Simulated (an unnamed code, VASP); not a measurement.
# Cross-check of BP (F-43m) between VASP and the unnamed code, part 2 of 2

Wanted: the spread between two codes on one cell, functional and k mesh. The cell is taken from a series of runs on this material, whose earlier steps may have relaxed, scaled, displaced or heated it; both programs get it as it stands.

VASP 6.6.1 and the unnamed code.

So far. Step 3 (VASP: single point, r2SCAN, pair 1): The run ends at a pressure of -7.36 GPa.

**6. VASP: single point, r2SCAN, pair 2**

Level of this step: r2SCAN; plane waves and PAW (B, P) (VASP).

The same cell, functional, mesh and smearing now go to VASP, with its own data sets.

Input file INCAR:

```
SYSTEM = BP
PREC = Accurate
ENCUT = 460
EDIFF = 1E-06
NELM = 120
ISMEAR = -1
SIGMA = 0.01
LREAL = Auto
ALGO = Normal
METAGGA = R2SCAN
LASPH = .TRUE.
NBANDS = 152
LORBIT = 11
LWAVE = .FALSE.
LCHARG = .FALSE.
ISIF = 2
ISYM = 2
GGA_COMPAT = .FALSE.
EFERMI = MIDGAP
LMIXTAU = .TRUE.
NCORE = 2
```

Input file POSCAR:

```
BP
1.0
    0.0000000000      6.9066245691      6.9066245691
    6.9066245691      0.0000000000      6.9066245691
    6.9066245691      6.9066245691      0.0000000000
B P
27 27
Direct
    0.0000000000      0.0000000000      1.0000000000
    0.0000000000      0.0000000000      0.3333333333
    0.0000000000      0.0000000000      0.6666666667
    0.0000000000      0.3333333333      1.0000000000
    0.0000000000      0.3333333333      0.3333333333
    0.0000000000      0.3333333333      0.6666666667
    0.0000000000      0.6666666667      1.0000000000
    0.0000000000      0.6666666667      0.3333333333
    0.0000000000      0.6666666667      0.6666666667
    0.3333333333      0.0000000000      1.0000000000
    0.3333333333      0.0000000000      0.3333333333
    0.3333333333      0.0000000000      0.6666666667
    0.3333333333      0.3333333333      1.0000000000
    0.3333333333      0.3333333333      0.3333333333
    0.3333333333      0.3333333333      0.6666666667
    0.3333333333      0.6666666667      1.0000000000
    0.3333333333      0.6666666667      0.3333333333
    0.3333333333      0.6666666667      0.6666666667
    0.6666666667      0.0000000000      1.0000000000
    0.6666666667      0.0000000000      0.3333333333
    0.6666666667      0.0000000000      0.6666666667
    0.6666666667      0.3333333333      1.0000000000
    0.6666666667      0.3333333333      0.3333333333
    0.6666666667      0.3333333333      0.6666666667
    0.6666666667      0.6666666667      1.0000000000
    0.6666666667      0.6666666667      0.3333333333
    0.6666666667      0.6666666667      0.6666666667
    0.2500000000      0.2500000000      0.2500000000
    0.2500000000      0.2500000000      0.5833333333
    0.2500000000      0.2500000000      0.9166666667
    0.2500000000      0.5833333333      0.2500000000
    0.2500000000      0.5833333333      0.5833333333
    0.2500000000      0.5833333333      0.9166666667
    0.2500000000      0.9166666667      0.2500000000
    0.2500000000      0.9166666667      0.5833333333
    0.2500000000      0.9166666667      0.9166666667
    0.5833333333      0.2500000000      0.2500000000
    0.5833333333      0.2500000000      0.5833333333
    0.5833333333      0.2500000000      0.9166666667
    0.5833333333      0.5833333333      0.2500000000
    0.5833333333      0.5833333333      0.5833333333
    0.5833333333      0.5833333333      0.9166666667
    0.5833333333      0.9166666667      0.2500000000
    0.5833333333      0.9166666667      0.5833333333
    0.5833333333      0.9166666667      0.9166666667
    0.9166666667      0.2500000000      0.2500000000
    0.9166666667      0.2500000000      0.5833333333
    0.9166666667      0.2500000000      0.9166666667
    0.9166666667      0.5833333333      0.2500000000
    0.9166666667      0.5833333333      0.5833333333
    0.9166666667      0.5833333333      0.9166666667
    0.9166666667      0.9166666667      0.2500000000
    0.9166666667      0.9166666667      0.5833333333
    0.9166666667      0.9166666667      0.9166666667
```

Input file KPOINTS:

```
Points of the shifted mesh
1
Reciprocal
 0.2500000000  0.2500000000  0.2500000000 1
```

The projector-augmented-wave data sets are B and P (PBE family, release 64).

Run with:

```bash
$ mpirun -np 8 vasp_std
```

Numbers of over 12 decimals in the logs are rounded to 6 here.

Output:

```text
[banner, memory and clock lines left out]
running    8 mpi-ranks, on    1 nodes
[...]
[... a notice as in an earlier step ...]

 LDA part: xc-table for (None), standard interpolation
 POSCAR, INCAR and KPOINTS ok, starting setup
[...]
entering main loop
       N       E                     dE             d eps       ncg     rms          rms(c)
DAV:   1     0.499600795624E+03    0.49960E+03   -0.90342E+04   304   0.118E+03
DAV:   2    -0.444154549598E+03   -0.94376E+03   -0.88046E+03   376   0.209E+02
DAV:   3    -0.506659460300E+03   -0.62505E+02   -0.61429E+02   368   0.509E+01
DAV:   4    -0.508200636533E+03   -0.15412E+01   -0.15312E+01   392   0.804E+00
[...]
DAV:  18    -0.458790004768E+03    0.31559E-05   -0.21414E-06   232   0.472E-03    0.247E-03
DAV:  19    -0.458789998660E+03    0.61083E-05   -0.56020E-07   200   0.248E-03    0.116E-03
DAV:  20    -0.458789996874E+03    0.17861E-05   -0.93995E-08   192   0.685E-04    0.108E-03
   1 F= -.45879000E+03 E0= -.45879000E+03  d E =0.000000E+00
```

From OUTCAR (step 6):

```text
  Total      -23.8259239    -23.8259239    -23.8259239     -0.0000000     -0.0000000     -0.0000000
  in kB      -57.9339033    -57.9339033    -57.9339033     -0.0000000     -0.0000000     -0.0000000
  external PRESSURE =     -57.9339033 kB  Pullay stress =       0.0000000 kB

 POSITION                                       TOTAL-FORCE (eV/Angst)
 -----------------------------------------------------------------------------------
      0.00000      0.00000      0.00000         0.000000      0.000000      0.000000
      2.30221      2.30221      0.00000        -0.000000     -0.000000     -0.000000
      4.60442      4.60442      0.00000         0.000000      0.000000      0.000000
      2.30221      0.00000      2.30221         0.000000      0.000000      0.000000
      4.60442      2.30221      2.30221         0.000000      0.000000      0.000000
      6.90662      4.60442      2.30221         0.000000      0.000000      0.000000
      4.60442      0.00000      4.60442         0.000000     -0.000000      0.000000
      6.90662      2.30221      4.60442         0.000000     -0.000000     -0.000000
      9.20883      4.60442      4.60442         0.000000     -0.000000      0.000000
      0.00000      2.30221      2.30221        -0.000000      0.000000      0.000000
      2.30221      4.60442      2.30221         0.000000     -0.000000     -0.000000
      4.60442      6.90662      2.30221        -0.000000      0.000000      0.000000
      2.30221      2.30221      4.60442         0.000000      0.000000      0.000000
      4.60442      4.60442      4.60442         0.000000      0.000000      0.000000
[...]
-----------------------------------------------------------------------------------
    total drift:                               -0.000001     -0.000001     -0.000001

  FREE ENERGIE OF THE ION-ELECTRON SYSTEM (eV)
  ---------------------------------------------------
  free  energy   TOTEN  =      -458.7900008821 eV

  energy  without entropy=     -458.7900008821  energy(sigma->0) =     -458.79000088

[... 3 further parts left out ...]
[key lines of the parts left out:]
E-fermi :   7.7435
```

The run ends at a pressure of -5.79 GPa.

**7. Differences**

What differs besides the data sets and the points named for the pairs above, as far as they apply: the cutoff is 500 eV in the unnamed code and 460 eV in VASP (PREC = Accurate, projectors in real space). Total energies have different zeros and are not compared.

The two programs side by side:

```
              quantity  unnamed  VASP  difference
gap on the k mesh (eV)   2.065  2.081      -0.016
```

A gap on the mesh is an upper bound, since the band edges may lie between its points.

**8. The unnamed code: single point, r2SCAN, pair 3**

A single point takes one fixed geometry, so differences don't come from the geometry; what else differs is listed under the comparison. This pair takes another composition, B26P27, with 53 atoms.

The cell is taken from a series of runs on this material, whose earlier steps may have relaxed, scaled, displaced or heated it; both programs get it as it stands.

Input file input.yaml:

```yaml
crystal:
  checkpoint: "../qm1.relax.run"
  host: checkpoint
total_charge: -1
basis:
  ecutwfc: 500
  xc_grid: 2
hamiltonian:
  xc: r2scan
  pseudopotentials: { kind: paw, paw: { folder: soft_1 } }
kpoints:
  mp_grid: { grid: [2, 2, 2], shift: [0.5, 0.5, 0.5] }
scf:
  occupations: { method: fixed }
  max_iter: 100
output:
  forces: true
  eigenvalues: true
  charged_corrections:
    epsilon: 9.31
    static_epsilon: 9.42
    defect_position: [0.666667, 0.333333, 0.666667]
  eigenstates: { localisation: true }
  populations: true
  band_densities: [{ bands: [v1, v1] }, { bands: [c1, c1] }]
  write_density: true
  write_potential: true
  volumetric_format: npy
checkpoint:
  read: "../qm1.relax.run"
  write: "../qm1.point.run"
  compress: false
  write_wavefunctions: false
  write_every: 100000
```

Run with:

```bash
$ dft run input.yaml --threads 4 --pin off --max-ram 7536MiB --backend cpu --events-out ev --progress --plain --runs-dir out
```

Output:

```text
crystal.checkpoint: the structure is that of <dir>, a `relax` run, at its step 7: its result, under r2scan at a charge of -1 e; 53 atoms read, 0 with a starting moment; crystal.structure_sha256 for this input is
[...]
Crystal: 53 atoms, lattice volume = 658.912 Å³
Basis set: ecut = 500 eV, 16625 PW (Γ), exchange–correlation on 144×144×144 points (8 copies of the dense FFT grid, shifted against one another)
[...]
6      B      3.6097
     7      P      4.3511
[...]
49      B      3.6023
    50      P      4.3494
    51      B      3.6049
    52      P      4.3438
  spilling = 0.008242 (of n_electrons = 214.000000)
--- Band densities, each state counted as filled ---
  window                                       electrons  max residual (eV)  cut levels
  bands: [v1, v1]                               2.000000             2.9e-9           0
  bands: [c1, c1]                               2.000000             3.7e-5           0
[key lines of the parts left out:]
SCF converged after 2 iterations
Free energy (F): -24580.119966 eV
Fermi energy:    9.235642 eV
```

It took 27 s on 4 threads of Arm Neoverse V1, shared host; peak memory 2.6 GiB.

**9. VASP: single point, r2SCAN, pair 3**

The same cell, functional and mesh now go to VASP, with its own data sets.

Input file INCAR:

```
SYSTEM = B26P27
PREC = Accurate
ENCUT = 460
EDIFF = 1E-06
NELM = 120
ISMEAR = 0
SIGMA = 0.01
LREAL = Auto
ALGO = Normal
METAGGA = R2SCAN
LASPH = .TRUE.
NELECT = 214
NBANDS = 144
LORBIT = 11
LWAVE = .FALSE.
LCHARG = .FALSE.
ISIF = 2
ISYM = 0
GGA_COMPAT = .FALSE.
LMIXTAU = .TRUE.
KPAR = 4
```

Input file POSCAR:

```
B26P27
1.0
    0.0000000000      6.9066245691      6.9066245691
    6.9066245691      0.0000000000      6.9066245691
    6.9066245691      6.9066245691      0.0000000000
B P
26 27
Direct
    0.0002221482      0.9991429928      0.0016651370
    0.9991260450      0.0001432638      0.3348921066
    0.0005751403      0.9989977466      0.6685675840
    0.0010915837      0.3324101039      0.0019936170
    0.9957085782      0.3319616804      0.3397225863
    0.0005827916      0.3307352741      0.6684162680
    0.0002357728      0.6647836018      0.0024275424
    0.9988520883      0.6656156098      0.3351950442
    0.9984718315      0.6668669536      0.6670867448
    0.3338127687      0.0005333515      0.0002087017
    0.3329514007      0.9997334447      0.3343695804
    0.3334320821      0.9997004178      0.6672044566
    0.3382192263      0.3328617326      0.9970901660
    0.3329100132      0.3327249904      0.3346124982
    0.3344488188      0.3330196511      0.6646275316
    0.3333827155      0.6659857663      0.0006632265
    0.3323562393      0.6669622507      0.3338098139
    0.3325693402      0.6674946592      0.6660562943
    0.6676046292      0.0009562981      0.0001554754
    0.6658113901      0.9996360639      0.3348554706
    0.6646738256      0.0043004010      0.6652312077
    0.6668577500      0.3316115051      0.0029588227
    0.6636767437      0.3328946083      0.3346592987
    0.6656526032      0.6677004156      0.9999519195
    0.6641624137      0.6664607901      0.3352742557
    0.6641752773      0.6651973613      0.6663285617
    0.2499053206      0.2492051557      0.2516163601
    0.2494509630      0.2499654198      0.5850650793
    0.2520118266      0.2504214185      0.9155985890
    0.2491892038      0.5828198943      0.2509471869
    0.2485976706      0.5832552834      0.5840378380
    0.2507313855      0.5824003518      0.9167852184
    0.2493945014      0.9169568388      0.2505582388
    0.2494380454      0.9157885533      0.5849123944
    0.2503474249      0.9161811252      0.9176381857
    0.5834360724      0.2499197965      0.2511514746
    0.5816010655      0.2554284212      0.5803806845
    0.5892763207      0.2479591052      0.9197189989
    0.5825467783      0.5832759117      0.2500936365
    0.5782938874      0.5850261222      0.5827690813
    0.5834283669      0.5824143803      0.9169199267
    0.5831793859      0.9160585932      0.2510274129
    0.5835536964      0.9157793363      0.5851091484
    0.5838432313      0.9185474585      0.9156433891
    0.9146985048      0.2501095514      0.2526602904
    0.9181587696      0.2446792791      0.5909464216
    0.9173769764      0.2492846786      0.9188360994
    0.9147085489      0.5817364142      0.2532012164
    0.9148352594      0.5816139577      0.5851812024
    0.9162705367      0.5829461115      0.9177300024
    0.9161667931      0.9158565990      0.2518018095
    0.9149179363      0.9174993309      0.5850033163
    0.9173575613      0.9146772215      0.9186794652
```

Input file KPOINTS:

```
Points of the shifted mesh
8
Reciprocal
 0.2500000000  0.2500000000  0.2500000000 1
 0.2500000000  0.2500000000  0.7500000000 1
 0.2500000000  0.7500000000  0.2500000000 1
 0.2500000000  0.7500000000  0.7500000000 1
 0.7500000000  0.2500000000  0.2500000000 1
 0.7500000000  0.2500000000  0.7500000000 1
 0.7500000000  0.7500000000  0.2500000000 1
 0.7500000000  0.7500000000  0.7500000000 1
```

Run with:

```bash
$ mpirun -np 8 vasp_std
```

Output:

```text
[banner, memory and clock lines left out]
running    8 mpi-ranks, on    1 nodes
[...]
[... a notice as in an earlier step ...]

 [... a notice as in an earlier step ...]

 LDA part: xc-table for (None), standard interpolation
 POSCAR, INCAR and KPOINTS ok, starting setup
[...]
entering main loop
       N       E                     dE             d eps       ncg     rms          rms(c)
DAV:   1     0.523667477828E+03    0.52367E+03   -0.89825E+04  2304   0.124E+03
DAV:   2    -0.430923803106E+03   -0.95459E+03   -0.90475E+03  2784   0.218E+02
DAV:   3    -0.495041034347E+03   -0.64117E+02   -0.63118E+02  2840   0.534E+01
DAV:   4    -0.496565495871E+03   -0.15245E+01   -0.15134E+01  2872   0.873E+00
DAV:   5    -0.496606963688E+03   -0.41468E-01   -0.41352E-01  2864   0.131E+00BRMIX: very serious problems
 the old and the new charge density differ
 old charge density:   213.00000 new  214.00000
BRMIX: very serious problems
 the old and the new charge density differ
 old charge density:   213.00000 new  214.00000
BRMIX: very serious problems
 the old and the new charge density differ
 old charge density:   213.00000 new  214.00000
BRMIX: very serious problems
 the old and the new charge density differ
 old charge density:   213.00000 new  214.00000
    0.382E+01
DAV:   6    -0.468688422651E+03    0.27919E+02   -0.25926E+01  2624   0.108E+01    0.233E+01
DAV:   7    -0.441268971046E+03    0.27419E+02   -0.65665E+00  2832   0.610E+00    0.547E+00
DAV:   8    -0.446977472809E+03   -0.57085E+01   -0.89116E+00  2544   0.731E+00    0.232E+00
DAV:   9    -0.447781266534E+03   -0.80379E+00   -0.84199E-01  2664   0.264E+00    0.138E+00
[...]
DAV:  17    -0.447799069194E+03   -0.14210E-04   -0.73056E-06  2704   0.847E-03    0.642E-03
DAV:  18    -0.447799062996E+03    0.61979E-05   -0.38146E-06  2208   0.624E-03    0.314E-03
DAV:  19    -0.447799062207E+03    0.78919E-06   -0.15348E-06  1576   0.418E-03
   1 F= -.44779906E+03 E0= -.44779906E+03  d E =-.117051E-04
```

OUTCAR, selected parts (step 9):

```text
  Total      -18.5155963    -14.3846918    -22.4916038      0.4460037      1.0419896      1.9229965
  in kB      -45.0215812    -34.9770840    -54.6894383      1.0844799      2.5336489      4.6758603
  external PRESSURE =     -44.8960345 kB  Pullay stress =       0.0000000 kB

 POSITION                                       TOTAL-FORCE (eV/Angst)
 -----------------------------------------------------------------------------------
      6.91221      0.01303      6.90224        -0.002275      0.006981      0.000437
      2.31396      9.21356      6.90158        -0.006152      0.009724      0.002396
     11.51725      4.62152      6.90367        -0.007361     -0.018119     -0.031497
      2.30960      0.02131      2.30337        -0.008645      0.003884      0.007192
      4.63907      9.22332      9.16972        -0.013623      0.051044     -0.027798
      6.90076      4.62053      2.28829         0.027512     -0.015204     -0.025494
      4.60818      0.01839      4.59304        -0.001055      0.007231     -0.007493
      6.91222      9.21376     11.49585        -0.003514      0.007900      0.007396
      9.21312     11.50339     11.50187         0.005355     -0.003574      0.006009
      0.00513      2.30696      2.30920         0.000412      0.009399      0.005651
      9.21415      4.60894      9.20435        -0.020793      0.004384     -0.028344
     11.51269      6.91102      9.20745        -0.000298      0.005631     -0.008321
      9.18548      9.22248      4.63490         0.002530      0.051146     -0.057487
      4.60905      4.61033      4.59729        -0.017366      0.010691     -0.006054
[...]
-----------------------------------------------------------------------------------
    total drift:                                0.009896     -0.002714      0.000928

  FREE ENERGIE OF THE ION-ELECTRON SYSTEM (eV)
  ---------------------------------------------------
  free  energy   TOTEN  =      -447.7990622072 eV

  energy  without entropy=     -447.7990505021  energy(sigma->0) =     -447.79905635

[... 1 part as in an earlier step ...]

[... 1 further part left out ...]
```

The run ends at a pressure of -4.49 GPa, with forces up to 0.32 eV/Å.

**10. Comparison**

What differs besides the data sets and the points named for the pairs above, as far as they apply: fixed occupations in the unnamed code, narrow Gaussian smearing in VASP. Total energies have different zeros and are not compared.

Forces on 7 of the 53 atoms, those with the largest forces and the largest differences (eV/Å; atoms numbered as in POSCAR):

```
atom        unnamed x, y, z           VASP x, y, z
 B19   0.003, 0.001, -0.001  -0.072, 0.041, -0.093
 B25   0.003, -0.002, 0.001  -0.113, 0.103, -0.096
 P37   0.001, 0.000, -0.002   -0.167, 0.135, 0.040
 P38  -0.004, 0.002, -0.002   0.247, -0.128, 0.149
 P40   -0.002, 0.001, 0.004    0.196, 0.182, 0.018
 P42   -0.002, 0.000, 0.001   0.118, -0.061, 0.081
 P46    0.002, 0.001, 0.002  -0.123, -0.138, 0.044
```

The forces differ by 52 meV/Å r.m.s., where the r.m.s. force is 0.001 eV/Å in the unnamed code and 0.051 eV/Å in VASP: the atoms lie near their places of rest in the unnamed code, so a percentage would say little (all taken over all components). The cell carries a charge of -1 e against a uniform background, so its pressure also hangs on how the neutralising background is counted, and in a defect's cell a gap may be the spacing between its levels.

**11. Summary of results**

| Item | Value |
| --- | --- |
| difference in gap on the k mesh (single point, r2SCAN, pair 1) | -0.031 eV |
| difference in gap on the k mesh (single point, r2SCAN, pair 2) | -0.016 eV |
| r.m.s. force difference (single point, r2SCAN, pair 3) | 52 meV/Å |

What this shows: The r.m.s. force difference is 52 meV/Å (single point, r2SCAN, pair 3), beyond the 12 meV/Å picked in this series as the mark of a large difference. What causes the difference of the single point, r2SCAN, pair 3 pair stays open here. 1 further pair of this series is not shown here. Such differences can come from data sets, numerical settings and the points named under the comparisons, not from the functional's error against experiment.

[Lines on the potential files, build, host, timing and source positions are cut from VASP's logs without a mark.]

[Logs are printed without paths, hosts, clocks, repeated set-up lines and the standing remarks that a program may print on its own settings, such as how far it seeks lower states.]

[Hosts, paths, dates, database ids (printed as entryN), source tags and the programs' standing remarks are cut or masked in the printed files.]

[VASP runs that did not converge can be left out without a line of their own.]
